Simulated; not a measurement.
# Ti2CN (R-3m): notebook, part 2 of 3

Earlier steps stand in the parts before.

## Step 3: Relaxation of cell and atoms, PBEsol, target pressure 2 GPa, at which the enthalpy is minimised

Contents of input.yaml:

```yaml
crystal:
  lattice:
    - [1.5136240179, 0.8738912342, 4.9555283065]
    - [-1.5136240179, 0.8738912342, 4.9555283065]
    - [0.0, -1.7477824684, 4.9555283065]
  atoms:
    - { symbol: Ti, position: [0.25076658, 0.25076658, 0.25076658] }
    - { symbol: Ti, position: [0.74923342, 0.74923342, 0.74923342] }
    - { symbol: "N", position: [0.5, 0.5, 0.5] }
    - { symbol: C, position: [0.0, 0.0, 0.0] }
hamiltonian:
  xc: pbesol
  pseudopotentials: { kind: paw }
kpoints:
  mp_grid: { grid: [10, 10, 10] }
scf:
  occupations: { method: fermi_dirac, width: 0.05 }
output:
  forces: true
  stress: true
  eigenvalues: true
relax:
  f_tol: 0.01
  max_steps: 40
  cell: { stress_tol: 0.05, p_target: 2.0 }
```

Potentials or basis: built-in PAW.

Launch:

```bash
$ dft run input.yaml --threads 2 --pin off --max-ram 5632MiB --backend cpu --events-out ev --progress --plain --runs-dir out
```

Log:

```text
Warning: RAYON_NUM_THREADS=2 ignored (pool sized by the plan → 2); use --threads N
basis.fft_grid_basis auto: the FFT boxes are laid along the combinations [[1, 0, -1], [0, 1, -1], [0, 0, 1]] of the cell's own vectors, 3.027, 3.027 and 5.255 Å long. The dense box has 24×24×36 points. Along the cell's own vectors, as sized, it would have 36×36×36, 2.25 times as many. Of the 12 symmetry operations that the crystal satisfies within crystal.symmetry.tolerance (time reversal apart; of a slab, those that keep its plane) the dense box along the cell's own vectors carries 12, and the one as laid loses 8 of those. basis.fft_grid_basis: typed keeps the cell's own vectors: state it where this run's energies or levels are differenced outside the engine with another run's, or held beside a run that keeps those vectors.
Engine: dft, x86_64-unknown-linux-gnu
Pseudopotentials: kind: paw
Pseudopotential: Ti, paw, valence charge 12, recommended cutoff 420 eV (normal), Ti.paw
Pseudopotential: N, paw, valence charge 5, recommended cutoff 420 eV (normal), N.paw
Pseudopotential: C, paw, valence charge 4, recommended cutoff 420 eV (normal), C.paw
Functional definition: PBEsol
  exchange = pbesol_x
  correlation = pbesol_c
Crystal: 4 atoms, lattice volume = 39.329 Å³
Basis set: ecut = 420 eV, 779 PW (Γ), FFT grids on a1−a3, a2−a3, a3, exchange–correlation on 48×48×72 points (8 copies of the dense FFT grid, shifted against one another)
Bands: 21, of which v1, the nominal top of the filled ones, is band 17 counted from 1 (16 counted from 0)
Symmetry: 12 space group operations
Space group: R-3m (ITA 166), of the structure as read, at distance tolerance 3.4e-5 Å
k-points: 116 of 1000
Non-local potential: Ti, projectors of the file, l = 0: 3, l = 1: 2, l = 2: 3, l = 3: 1
Non-local potential: N, projectors of the file, l = 0: 2, l = 1: 2, l = 2: 1
Non-local potential: C, projectors of the file, l = 0: 2, l = 1: 2, l = 2: 1
PAW form: soft (Blöchl's): semilocal exchange-correlation on the pseudo side does not see the compensation charge
PAW frozen core: Ti, regenerated for the run's functional, and the local potential with it (the file was generated under x = pbe(κ = 0.804, μ = 0.2195149727645171), c = pbe(β = 0.06672455060314922))
PAW frozen core: N, regenerated for the run's functional, and the local potential with it (the file was generated under x = pbe(κ = 0.804, μ = 0.2195149727645171), c = pbe(β = 0.06672455060314922))
PAW frozen core: C, regenerated for the run's functional, and the local potential with it (the file was generated under x = pbe(κ = 0.804, μ = 0.2195149727645171), c = pbe(β = 0.06672455060314922))
PAW one-centre angular grid: Ti, 590 points (default); XC on 64 Gauss nodes
PAW one-centre angular grid: N, 110 points (default); XC on 64 Gauss nodes
PAW one-centre angular grid: C, 110 points (default); XC on 64 Gauss nodes
Initial density: superposition of atomic densities (neutral atoms: chi_scale 0, normalization atom), corrected by the library's trained network
Initial wavefunctions: pseudopotential atomic-orbital guess
Functional: x = pbesol(κ = 0.804, μ = 0.12345679012345678), c = pbesol(β = 0.046)
SCF iter   1: F=—  HF=-5578.766674 eV  |F-HF|=—  |Δ(HF+E_count)|=         —  Δρ=1.35e-2  dr2=8.46e-2  ethr=1.77e-3  ⟨swp⟩=4.6  Hψ=10195  notcnv=0
preconditioner: auto → Kerker (q_TF=auto, 2.650 Å⁻¹)  [metal: Δε(μ)=0.009 eV  Ē_g=7.648 eV  σ=0.050 eV  W_gap=0.05  n_scr=16 (ndim 8)  ℏωp=24.4 eV  f_vac=0.000  D(μ)=1.64/eV (n_scr^D=16)]
SCF iter   2: F=—  HF=-5578.750770 eV  |F-HF|=—  |Δ(HF+E_count)|=   1.59e-2  Δρ=4.75e-3  dr2=1.26e-2  ethr=2.56e-4  ⟨swp⟩=2.0  Hψ=3837  notcnv=0  defer=1
SCF iter   3: F=—  HF=-5578.748235 eV  |F-HF|=—  |Δ(HF+E_count)|=   2.54e-3  Δρ=1.05e-3  dr2=6.95e-4  ethr=3.81e-5  ⟨swp⟩=2.0  Hψ=3868  notcnv=0  defer=1
SCF iter   4: F=—  HF=-5578.748060 eV  |F-HF|=—  |Δ(HF+E_count)|=   1.75e-4  Δρ=1.90e-4  dr2=4.43e-5  ethr=2.11e-6  ⟨swp⟩=2.0  Hψ=3081  notcnv=0  defer=1
SCF iter   5: F=—  HF=-5578.748029 eV  |F-HF|=—  |Δ(HF+E_count)|=   3.04e-5  Δρ=9.49e-5  dr2=4.70e-6  ethr=1.34e-7  ⟨swp⟩=2.1  Hψ=3162  notcnv=0  defer=1
SCF iter   6: F=—  HF=-5578.748028 eV  |F-HF|=—  |Δ(HF+E_count)|=   1.32e-6  Δρ=2.73e-5  dr2=5.43e-7  ethr=1.42e-8  ⟨swp⟩=2.7  Hψ=4337  notcnv=0  defer=1
[... 89 lines left out ...]
iter 4 did not close the SCF: its close was put off for the readings that it lacked (scf_convergence_deferred on its scf_iter line)
SCF iter   4: F=-5578.767890 eV  HF=-5578.767890 eV  |F-HF|=0.00e0  |Δ(HF+E_count)|=  1.36e-11  Δρ=2.83e-8  dr2=5.33e-13  ethr=1.00e-12  ⟨swp⟩=1.0  Hψ=2436  notcnv=0
iter 5 did not close the SCF: its close was put off for the readings that it lacked (scf_convergence_deferred on its scf_iter line)
SCF iter   5: F=-5578.767890 eV  HF=-5578.767890 eV  |F-HF|=0.00e0  |Δ(HF+E_count)|=  9.09e-13  Δρ=1.26e-8  dr2=1.48e-13  ethr=1.00e-12  ⟨swp⟩=1.0  Hψ=2436  notcnv=0
iter 6 did not close the SCF: its close was put off for the readings that it lacked (scf_convergence_deferred on its scf_iter line)
SCF iter   6: F=-5578.767890 eV  HF=-5578.767890 eV  |F-HF|=9.09e-13  |Δ(HF+E_count)|=  9.09e-13  Δρ=5.07e-9  dr2=1.64e-14  ethr=1.00e-12  ⟨swp⟩=1.0  Hψ=2436  notcnv=0
SCF iter   7: F=-5578.767890 eV  HF=-5578.767890 eV  |F-HF|=9.09e-13  |Δ(HF+E_count)|=  2.73e-12  Δρ=1.13e-9  dr2=5.54e-16  ethr=1.00e-12  ⟨swp⟩=1.7  Hψ=5445  notcnv=0
SCF 8 converged in 7 iterations: F = -5578.767890 eV  dr2 = 5.54e-16
relax step   8: F+E_penalty+E_count = -5578.76788967 eV  Δ(F+E_penalty+E_count) = +5.607e-5 eV  max|allowed force component| = 3.662e-6 eV/Å  Δτ_max = 0.0000 Å  P = +1.999 GPa  Ω = 38.086 Å³  stress off target by 1.33e-3 GPa  SCF on the basis re-selected at this cell (its energy is not comparable with the rows above)  (7 SCF iters)
basis re-selected at this cell: Δ(F+E_penalty+E_count) = +5.607e-5 eV, ΔP = -0.001 GPa vs the last step (what re-selecting the basis moved, of the pressure what is left beyond the Pulay correction that the steps carried, after the strain that the cell walked since its last selection, with what the two solves' SCF thresholds leave and, on support functions, any second-order correction that the steps lacked; it is no measure of the basis error at this ecutwfc). This SCF's stress stands 1.33e-3 GPa from its target on what of the cell is left free (relax.cell.stress_tol is 5.00e-2 GPa) and its largest allowed force component is 3.66e-6 eV/Å (relax.f_tol is 1.00e-2 eV/Å): within both
SCF converged after 7 iterations
Free energy (F): -5578.767890 eV
Harris-Foulkes:  -5578.767890 eV  (|F-HF|=9.09e-13)
Internal energy: -5578.755771 eV  (E = F + TS)
E sigma→0 (E₀):  -5578.761830 eV
Entropy (-TS):   -0.012119 eV (-3.030 meV/atom)
Fermi energy:    16.503090 eV
--- Per-component energies (eV) ---
  E_band       = -186.413788
  E_kinetic    = 771.432614
  E_local      = -1524.910071  (includes V_loc(G=0)·N_el)
  E_nonlocal   = 85.553627
  E_hartree    = 615.285595
  E_xc         = -306.048663
  E_vxc        = -385.642618  (∫ρ·V_xc dr)
  E_paw        = -2260.467273  (= ΣΔE_a)
  E_vpaw       = -363.418843  (= ΣTr[D̂ρ^β])
  E_aug_tail   = 0.000313  (compensation charges beyond the density's cutoff)
  E_ewald      = -2959.929881
  E_core_change = 0.327968  (= ΣΔE_core)
  E_smearing   = -0.012119  (= −TS)
  E_closure    = -0.000000  (closes the sum)
  Σ components = -5578.767890   (vs F -5578.767890, Δ=0.00e0)
--- Forces (eV/Å), atoms counted from 1 ---
  atom   1  Ti     0.00000000     0.00000000     0.00000366
  atom   2  Ti    -0.00000000    -0.00000000    -0.00000366
  atom   3  N      0.00000000     0.00000000    -0.00000000
  atom   4  C      0.00000000     0.00000000    -0.00000000
  max |Σ_I F_I| component: 9.25e-18 eV/Å
--- Stress (GPa, compression-positive) ---
        1.998672       0.000000       0.000000
        0.000000       1.998672      -0.000000
        0.000000      -0.000000       1.998678
  P = ⅓ Tr σ = 1.9987 GPa (19.987 kbar)
--- Band table (eV; the first three rows and the last of 116) ---
  k-point 0: bands = ["-40.5437", "-40.4440", "-17.2874", "-16.6890", "-16.6890", "-16.6369", "-16.6315", "-16.6315", "0.5627", "5.6238", "9.1727", "11.9020", "11.9020", "16.1034", "16.3072", "16.3072", "16.3419", "16.3651", "16.3651", "17.5525", "17.5525"]
  k-point 1: bands = ["-40.5349", "-40.4401", "-17.2620", "-16.7340", "-16.6982", "-16.6835", "-16.6439", "-16.6432", "0.6952", "5.5889", "9.4148", "11.9011", "11.9739", "14.8244", "15.2543", "15.4459", "16.3242", "17.0242", "17.2371", "18.0372", "18.5996"]
  k-point 2: bands = ["-40.5111", "-40.4305", "-17.1910", "-16.8508", "-16.8169", "-16.7215", "-16.6742", "-16.6665", "1.0259", "5.5940", "10.0044", "11.7390", "12.1381", "13.2533", "14.2563", "14.6932", "16.2762", "17.5786", "18.0105", "18.4412", "18.5952"]
  k-point 115: bands = ["-40.4952", "-40.4931", "-16.9758", "-16.9651", "-16.6621", "-16.6621", "-16.6588", "-16.6588", "0.8923", "4.6489", "11.8889", "12.4227", "12.5766", "12.5766", "13.9988", "13.9988", "17.4532", "17.4532", "17.5704", "17.5704", "17.8564"]
--- Relaxed structure (6 steps of the walk, 6 accepted, 2 SCFs on fresh bases) ---
  F+E_penalty+E_count = -5578.76788967 eV   max|allowed force component| = 3.662e-6 eV/Å   (the final SCF, on the basis selected at the relaxed cell)
  cell:  # Å, volume = 38.0865 Å³
    - [1.4976339685108564, 0.8646593748672706, 4.901951163041764]
    - [-1.4976339685108564, 0.8646593748672706, 4.901951163041764]
    - [7.077086421140204e-33, -1.7293187497345412, 4.901951163041764]
  atoms:
    - { symbol: Ti, position: [0.25040850928745206, 0.25040850928745206, 0.25040850928745206] }
    - { symbol: Ti, position: [0.7495914907125476, 0.7495914907125476, 0.7495914907125476] }
    - { symbol: N, position: [0.49999999999999983, 0.49999999999999983, 0.49999999999999983] }
    - { symbol: C, position: [7.292879826512552e-21, 7.292879826511781e-21, 7.292879826512153e-21] }
```

Wall time 8.4 s (2 threads of AMD EPYC 9R45 (Zen 5), shared host); peak memory 0.48 GiB.

Results:

```yaml
Free_energy: -5578.7679 eV
Relaxed_volume: 9.52 Å³/atom
Relaxed_cell: a = 5.198 Å, b = 5.198 Å, c = 5.198 Å, α = 33.49°, β = 33.49°, γ = 33.49°
Space_group_after_relaxing_to_0.05_Å: R-3m (No. 166)
Energy_change_on_relaxing_the_enthalpy_is_what_falls: -5.0 meV/atom
Ionic_steps: 8
Pressure_after_relaxing: 2.0 GPa
Band_gap_on_the_k_mesh: none (metal or under the smearing width)
```

The path:
```csv
step,energy change (eV),largest force (eV/Å),volume (Å³)
1,0.0000,0.1024,39.33
2,-0.0235,0.0328,38.25
3,-0.0225,0.0006,38.09
4,-0.0226,0.0052,38.10
5,-0.0226,0.0039,38.10
6,-0.0200,0.0041,38.10
7,-0.0199,0.0000,38.09
8,-0.0199,0.0000,38.09
```

Final structure:
```xyz
4
Lattice="1.4976 0.8647 4.9020 -1.4976 0.8647 4.9020 0.0000 -1.7293 4.9020" Properties=species:S:1:pos:R:3 pbc="T T T"
Ti    0.0000    0.0000    3.6825
Ti    0.0000    0.0000   11.0234
N     0.0000    0.0000    7.3529
C     0.0000    0.0000    0.0000
```

Levels at points of the mesh, in eV from the Fermi level:
```
              k point  band 14  band 15  band 16  band 17  band 18  band 19  band 20  band 21
   (0.00, 0.00, 0.00)    -0.40    -0.20    -0.20    -0.16    -0.14    -0.14     1.05     1.05
  (0.00, 0.00, -0.50)    -4.19    -3.75    -2.62     0.11     0.67     2.56     2.57     2.88
 (0.00, -0.50, -0.50)    -4.07    -2.66    -1.69    -1.52     2.14     2.27     2.29     2.95
(-0.50, -0.50, -0.50)    -3.93    -2.50    -2.50     0.95     0.95     1.07     1.07     1.35
```

Caveat: the plane-wave basis is chosen anew once the cell has moved, so the energies of steps on either side of that aren't comparable; the pressure holds a Pulay correction of +0.4 GPa for the finite cutoff; the PAW data sets come from PBE, with cores solved anew for the run's functional, which leaves a small shift of forces and pressure.

## Step 4: Relaxation of cell and atoms, PBEsol, target pressure 5 GPa, at which the enthalpy is minimised

input.yaml: that of step 3 with these lines changed.

```diff
@@ -24,2 +24,2 @@
   max_steps: 40
-  cell: { stress_tol: 0.05, p_target: 2.0 }
+  cell: { stress_tol: 0.05, p_target: 5.0 }
```

Launch:

```bash
$ dft run input.yaml --threads 2 --pin off --max-ram 5632MiB --backend cpu --events-out ev --progress --plain --runs-dir out
```

Wall time 8.5 s (2 threads of AMD EPYC 9R45 (Zen 5), shared host); peak memory 0.48 GiB.

Results (log left out):

```yaml
Free_energy: -5578.7596 eV
Relaxed_volume: 9.43 Å³/atom
Relaxed_cell: a = 5.181 Å, b = 5.181 Å, c = 5.181 Å, α = 33.49°, β = 33.49°, γ = 33.49°
Space_group_after_relaxing_to_0.05_Å: R-3m (No. 166)
Energy_change_on_relaxing_the_enthalpy_is_what_falls: -2.9 meV/atom
Ionic_steps: 8
Pressure_after_relaxing: 5.0 GPa
Band_gap_on_the_k_mesh: none (metal or under the smearing width)
```

Step by step:
| step | energy change (eV) | largest force (eV/Å) | volume (Å³) |
| --- | --- | --- | --- |
| 1 | 0.0000 | 0.1024 | 39.33 |
| 2 | -0.0192 | 0.0431 | 37.88 |
| 3 | -0.0150 | 0.0011 | 37.71 |
| 4 | -0.0152 | 0.0050 | 37.72 |
| 5 | -0.0153 | 0.0035 | 37.72 |
| 6 | -0.0121 | 0.0037 | 37.72 |
| 7 | -0.0116 | 0.0000 | 37.71 |
| 8 | -0.0116 | 0.0000 | 37.71 |

Final structure:
```xyz
4
Lattice="1.4926 0.8618 4.8855 -1.4926 0.8618 4.8855 0.0000 -1.7236 4.8855" Properties=species:S:1:pos:R:3 pbc="T T T"
Ti    0.0000    0.0000    3.6696
Ti    0.0000    0.0000   10.9868
N     0.0000    0.0000    7.3282
C     0.0000    0.0000    0.0000
```

Levels at points of the mesh, in eV from the Fermi level:
| k point | band 14 | band 15 | band 16 | band 17 | band 18 | band 19 | band 20 | band 21 |
| --- | --- | --- | --- | --- | --- | --- | --- | --- |
| (0.00, 0.00, 0.00) | -0.40 | -0.19 | -0.19 | -0.16 | -0.14 | -0.14 | 1.07 | 1.07 |
| (0.00, 0.00, -0.50) | -4.23 | -3.78 | -2.64 | 0.12 | 0.68 | 2.60 | 2.61 | 2.92 |
| (0.00, -0.50, -0.50) | -4.09 | -2.70 | -1.69 | -1.52 | 2.18 | 2.30 | 2.32 | 3.00 |
| (-0.50, -0.50, -0.50) | -3.97 | -2.53 | -2.53 | 0.97 | 0.97 | 1.08 | 1.08 | 1.37 |

Caveat: the plane-wave basis is chosen anew once the cell has moved, so the energies of steps on either side of that aren't comparable; the pressure holds a Pulay correction of +0.4 GPa for the finite cutoff; the PAW data sets come from PBE, with cores solved anew for the run's functional, which leaves a small shift of forces and pressure.

[end of part 2 of 3]
